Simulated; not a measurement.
**TaS2: response to strain**

TaS2 is deformed so: equal xx and yy strain of +1 %. What stress and forces result, by LAPW, PAW and all-electron datasets made for the crystal?

Method: DFT PBEsol, scalar-relativistic.

## Step 1: The starting structure

It takes space group P-3m1 (No. 164, trigonal). The conventional cell has a = 3.350 Å, b = 3.350 Å, c = 5.860 Å, α = 90.00°, β = 90.00°, γ = 120.00°. Ta (site symmetry -3m) is surrounded by 6 S at 2.43 Å. Around S (site symmetry 3m) lie 3 Ta at 2.43 Å.

Structure file:

```cif
data_structure
_symmetry_space_group_name_H-M 'P-3m1'
_symmetry_Int_Tables_number 164
_cell_length_a 3.3500
_cell_length_b 3.3500
_cell_length_c 5.8600
_cell_angle_alpha 90.000
_cell_angle_beta 90.000
_cell_angle_gamma 120.000
_cell_volume 56.95
loop_
_atom_site_label
_atom_site_type_symbol
_atom_site_symmetry_multiplicity
_atom_site_Wyckoff_symbol
_atom_site_fract_x
_atom_site_fract_y
_atom_site_fract_z
_atom_site_occupancy
Ta1 Ta 1 a 0.00000 0.00000 0.00000 1
S1 S 2 d 0.33333 0.66667 0.25000 1
```

The file gives the conventional cell by its symmetry; the runs use the cell typed in the input.

Atoms are numbered in the order of the input: Ta1, S2, S3.

## Step 2: After the deformation

Space group P-3m1 before, P-3m1 after.

## Step 3: LAPW, all electrons

Contents of input.yaml:

```yaml
crystal:
  lattice:
    - [3.3835021418, 0.0, 0.0]
    - [-1.6917510709, 2.9301988086, 0.0]
    - [0.0, 0.0, 5.86]
  atoms:
    - { symbol: Ta, position: [0.0, 0.0, 0.0] }
    - { symbol: S, position: [0.3333333333, 0.6666666667, 0.25] }
    - { symbol: S, position: [0.6666666667, 0.3333333333, 0.75] }
kpoints:
  mp_grid: { grid: [8, 8, 4] }
  band_path:
    path:
      - [0.0, 0.0, 0.0]
      - [0.5, 0.0, 0.0]
      - [0.3333333333, 0.3333333333, 0.0]
      - [0.0, 0.0, 0.0]
      - [0.0, 0.0, 0.5]
      - [0.5, 0.0, 0.5]
      - [0.3333333333, 0.3333333333, 0.5]
      - [0.0, 0.0, 0.5]
      - [0.5, 0.0, 0.5]
    npoints: 5
scf:
  occupations: { method: fermi_dirac, width: 0.02 }
hamiltonian:
  xc: pbesol
  pseudopotentials: { kind: all_electron, lapw: { basis_error: 0.001 } }
output:
  forces: true
  stress: true
  eigenvalues: true
```

Launch:

```sh
$ dft run input.yaml --threads 1 --pin off --max-ram 4096MiB --backend cpu --events-out ev --progress --plain --runs-dir out
```

What it wrote, cut to the lines that bear on the results:

```text
LAPW: plane waves up to 8.536 Å⁻¹, error target 1.0e-3 eV per atom; small_component_spin mean_spin; S in spheres of 1.043 Å, 14 of its electrons in bands, Dirac shells []; Ta in spheres of 1.399 Å, 43 of its electrons in bands, Dirac shells []
[...]
Pseudopotentials: kind: all_electron
Pseudopotential: Ta, LAPW, valence charge 43, Koelling and Harmon's equation, gaussian nucleus
Pseudopotential: S, LAPW, valence charge 14, Koelling and Harmon's equation, gaussian nucleus
Functional definition: PBEsol
[...]
Crystal: 3 atoms, lattice volume = 58.098 Å³
Basis set: ecut = 277.60084335052596 eV, 597 PW (Γ), exchange–correlation at level 2
Bands: 43, of which v1, the nominal top of the filled ones, is band 36 counted from 1 (35 counted from 0)
Symmetry: 12 space group operations
Space group: P-3m1 (ITA 164), of the structure as read, at distance tolerance 3.9e-5 Å
k-points: 35 of 256
[...]
SCF iter   1: F=—  HF=-446138.184014 eV  |F-HF|=—  |Δ(HF+E_count)|=         —  Δρ=4.29e-2  dr2=1.31e0  ethr=1.84e-3  ⟨swp⟩=2.0  Hψ=9725  notcnv=0
[...]
the basis was enlarged: its passes take 403.1 KiB over the memory plan, 1 of 1 planned eigensolver slots
[...]
SCF iter   8: F=-446137.623091 eV  HF=-446137.623091 eV  |F-HF|=7.08e-8  |Δ(HF+E_count)|=   7.06e-7  Δρ=1.40e-5  dr2=8.15e-8  ethr=8.94e-9  ⟨swp⟩=2.0  Hψ=4264  notcnv=0
[...]
NSCF: frozen V_eff on 41 k-points
SCF converged after 8 iterations
Free energy (F): -446137.623091 eV
[...]
E sigma→0 (E₀):  -446137.620302 eV
Entropy (-TS):   -0.005578 eV (-1.859 meV/atom)
Fermi energy:    12.812027 eV
[...]
--- Forces (eV/Å), atoms counted from 1 ---
  atom   1  Ta     0.00000000     0.00000000     0.00000000
  atom   2  S      0.00000000     0.00000000     0.69202316
  atom   3  S      0.00000000    -0.00000000    -0.69202316
[...]
--- Stress (GPa, compression-positive) ---
       -0.452891       0.000000       0.000000
       -0.000000      -0.452891       0.000000
        0.000000       0.000000       5.298384
  P = ⅓ Tr σ = 1.4642 GPa (14.642 kbar)
--- Band table (eV; the first three rows and the last of 35) ---
[...]
```

Wall time 48 s (1 thread of Arm Neoverse N1, shared host); peak memory 0.39 GiB.

In short: pressure 1.46 GPa; no gap; largest force 0.692 eV/Å.

## Step 4: PAW with frozen cores

Contents of input.yaml:

```yaml
crystal:
  lattice:
    - [3.3835021418, 0.0, 0.0]
    - [-1.6917510709, 2.9301988086, 0.0]
    - [0.0, 0.0, 5.86]
  atoms:
    - { symbol: Ta, position: [0.0, 0.0, 0.0] }
    - { symbol: S, position: [0.3333333333, 0.6666666667, 0.25] }
    - { symbol: S, position: [0.6666666667, 0.3333333333, 0.75] }
kpoints:
  mp_grid: { grid: [8, 8, 4] }
scf:
  occupations: { method: fermi_dirac, width: 0.02 }
hamiltonian:
  xc: pbesol
  pseudopotentials: { kind: paw }
output:
  forces: true
  stress: true
  eigenvalues: true
  efg: { contact_densities: true }
  write_density: true
  write_potential: true
  elf: true
  volumetric_format: npy
```

Launch:

```sh
$ dft run input.yaml --threads 1 --pin off --max-ram 4096MiB --backend cpu --events-out ev --progress --plain --runs-dir out
```

What it wrote, cut to the lines that bear on the results:

```text
Ta: output.efg is read without spin–orbit coupling, which moves field gradients at and beside such atoms by some per cent and up to a factor of two; PAW files take it under magnetization.noncollinear and magnetization.spin_orbit
[...]
Pseudopotentials: kind: paw
Pseudopotential: Ta, paw, valence charge 13, recommended cutoff 420 eV (normal)
Pseudopotential: S, paw, valence charge 6, recommended cutoff 420 eV (normal)
[... 1 set-up line as earlier in the session ...]
[...]
Crystal: 3 atoms, lattice volume = 58.098 Å³
Basis set: ecut = 420 eV, 1135 PW (Γ), exchange–correlation on 48×48×80 points (8 copies of the dense FFT grid, shifted against one another)
Bands: 17, of which v1, the nominal top of the filled ones, is band 13 counted from 1 (12 counted from 0)
[... 2 set-up lines as earlier in the session ...]
k-points: 35 of 256
[...]
--- Stress (GPa, compression-positive) ---
       -0.452377       0.000000       0.000000
        0.000000      -0.452377      -0.000000
        0.000000      -0.000000       5.316337
  P = ⅓ Tr σ = 1.4705 GPa (14.705 kbar)
--- PAW observables at the nuclei: V_zz in 10²¹ V/m², potentials from the cell's mean, atoms counted from 1 ---
  atom   1  Ta V_zz =   -16.756831   η = 0.0000   by run symmetry: allowed
            electrostatic potential = -14488.041773 V   contact ρ = 8144166.185291 e/Å³
  atom   2  S  V_zz =    -1.561854   η = 0.0000   by run symmetry: allowed
            electrostatic potential = -1637.284256 V   contact ρ = 19702.121777 e/Å³
  atom   3  S  V_zz =    -1.561854   η = 0.0000   by run symmetry: allowed
            electrostatic potential = -1637.284256 V   contact ρ = 19702.121777 e/Å³
--- Band table (eV; the first three rows and the last of 35) ---
  k-point 0: bands = ["-58.4319", "-24.9206", "-24.9038", "-24.9038", "-4.7320", "-2.6791", "3.4012", "6.0434", "6.0434", "9.0181", "9.4659", "9.4659", "10.2848", "10.2848", "10.6016", "14.3001", "14.3001"]
[...]
```

Wall time 7.3 s (1 thread of Arm Neoverse N1, shared host); peak memory 0.39 GiB.

Read from it: pressure 1.47 GPa; no gap; largest force 0.696 eV/Å; Vzz Ta1 -16.76 (η = 0.00), S2 -1.56 (η = 0.00) (10²¹ V/m²).

Density in a lattice plane of the grid's cell (edges 3.38 and 5.86 Å, at 0.000 of the third edge), which holds Ta.

Ten even steps from '0' (0.01 e/Å³) to '9' (4.32 e/Å³):
```
99841000001489
87420000000247
22110000000112
00000011100000
00000011100000
00000000000000
00000000000000
00000000000000
00000000000000
00000000000000
00000000000000
00000000000000
00000000000000
00000000000000
00000011100000
00000011100000
22110000000112
87420000000247
99841000001489
79951000001599
```
Columns run along the first of these edges and rows up along the second, over one cell in 14 and 20 even steps from the bottom left corner. Atoms in the plane (fractional): Ta at (0.00, 0.00).

ELF in the same plane.

Ten even steps from '0' (0.00) to '9' (0.77):
```
46972234322796
99742467642479
54334788874334
11247999997421
12358999998532
11257999997521
01136899986311
00013567653100
00001122211000
00000000000000
00001122211000
00013567653100
01136899986311
11257999997521
12358999998532
11247999997421
54334788874334
99742467642479
46972234322796
02883123213882
```
Columns run along the first of these edges and rows up along the second, over one cell in 14 and 20 even steps from the bottom left corner. Atoms in the plane (fractional): Ta at (0.00, 0.00).

Both are smooth fields of the valence electrons: close to the nuclei they are not physical.

Outside the cores ELF peaks at 0.94 beside S, off the lines to its neighbours, 0.9 Å from S; 0.87 in the shell around S, 0.8 Å from S.

## Step 5: Datasets made for this crystal

input.yaml: that of step 4 with these lines changed.

```diff
@@ -15,3 +15,3 @@
   xc: pbesol
-  pseudopotentials: { kind: paw }
+  pseudopotentials: { kind: all_electron, datasets: crystal }
 output:
@@ -21,5 +21 @@
   efg: { contact_densities: true }
-  write_density: true
-  write_potential: true
-  elf: true
-  volumetric_format: npy
```

Launch:

```sh
$ dft run input.yaml --threads 1 --pin off --max-ram 4096MiB --backend cpu --events-out ev --progress --plain --runs-dir out
```

What it wrote, cut to the lines that bear on the results:

```text
[...]
band count auto-derived: 26 (N_el = 39.0; filled up to band 20; 24 by the electrons, moments and atoms)
Ta: output.efg is read without spin–orbit coupling, which moves field gradients at and beside such atoms by some per cent and up to a factor of two; PAW files take it under magnetization.noncollinear and magnetization.spin_orbit
[...]
[... 1 set-up line as earlier in the session ...]
Pseudopotential: Ta, paw, valence charge 27, recommended cutoff 400 eV (normal), Koelling and Harmon's equation, gaussian nucleus
Pseudopotential: S, paw, valence charge 6, recommended cutoff 400 eV (normal), Koelling and Harmon's equation, gaussian nucleus
[... 1 set-up line as earlier in the session ...]
[...]
Crystal: 3 atoms, lattice volume = 58.098 Å³
Basis set: ecut = 400 eV, 1051 PW (Γ), exchange–correlation on 48×48×80 points (8 copies of the dense FFT grid, shifted against one another)
[...]
  atom   2  S      0.00000000    -0.00000000     0.69209119
  atom   3  S      0.00000000     0.00000000    -0.69209119
[...]
--- Stress (GPa, compression-positive) ---
       -0.458676       0.000000       0.000000
        0.000000      -0.458676      -0.000000
        0.000000      -0.000000       5.293892
  P = ⅓ Tr σ = 1.4588 GPa (14.588 kbar)
--- PAW observables at the nuclei: V_zz in 10²¹ V/m², potentials from the cell's mean, atoms counted from 1 ---
  atom   1  Ta V_zz =   -16.503923   η = 0.0000   by run symmetry: allowed
            electrostatic potential = -14485.223016 V   contact ρ = 8140186.674027 e/Å³
  atom   2  S  V_zz =    -1.568628   η = 0.0000   by run symmetry: allowed
            electrostatic potential = -1635.784752 V   contact ρ = 19720.051666 e/Å³
  atom   3  S  V_zz =    -1.568628   η = 0.0000   by run symmetry: allowed
            electrostatic potential = -1635.784752 V   contact ρ = 19720.051666 e/Å³
--- Band table (eV; the first three rows and the last of 35) ---
[... band rows left out ...]
[...]
```

Wall time 23 s (1 thread of Arm Neoverse N1, shared host); peak memory 0.6 GiB.

This run gives: pressure 1.46 GPa; no gap; largest force 0.692 eV/Å; Vzz Ta1 -16.50 (η = 0.00), S2 -1.57 (η = 0.00) (10²¹ V/m²).

## Step 6: Stress and forces compared

Stress (GPa, compression positive):

```
          method     xx     yy    zz    yz    xz    xy
            LAPW  -0.45  -0.45  5.30  0.00  0.00  0.00
             PAW  -0.45  -0.45  5.32  0.00  0.00  0.00
crystal datasets  -0.46  -0.46  5.29  0.00  0.00  0.00
```

Forces (eV/Å):

```
atom  LAPW x  LAPW y  LAPW z  PAW x  PAW y   PAW z  crystal datasets x  crystal datasets y  crystal datasets z
 Ta1   0.000   0.000   0.000  0.000  0.000   0.000               0.000               0.000               0.000
  S2   0.000   0.000   0.692  0.000  0.000   0.696               0.000               0.000               0.692
  S3   0.000   0.000  -0.692  0.000  0.000  -0.696               0.000               0.000              -0.692
```

```
          method  pressure (GPa)  largest force (eV/Å)  Vzz Ta1 (10²¹ V/m²)  Vzz S2 (10²¹ V/m²)  SCF cycles, all passes
            LAPW            1.46                 0.692                    –                   –                       8
             PAW            1.47                 0.696               -16.76               -1.56                       7
crystal datasets            1.46                 0.692               -16.50               -1.57                       9
```

## Step 7: Results

| quantity | value |
| --- | --- |
| pressure | LAPW 1.46, PAW 1.47, crystal datasets 1.46 GPa |
| largest shear or deviatoric stress (LAPW) | 3.83 GPa |

The largest part of the stress beyond the pressure is 3.83 GPa in size, in the zz component; the atoms are carried along and not relaxed. No run of the undeformed cell stands beside it, so the pressure holds what the given cell had before the change. PAW: stress within 0.02 GPa of LAPW, forces within 4 meV/Å. Crystal datasets: stress within 0.01 GPa of LAPW, forces within 1 meV/Å. Spin-orbit coupling is left out, though the cell holds Ta; in elements this heavy it can shift bands and gaps by tenths of an eV.
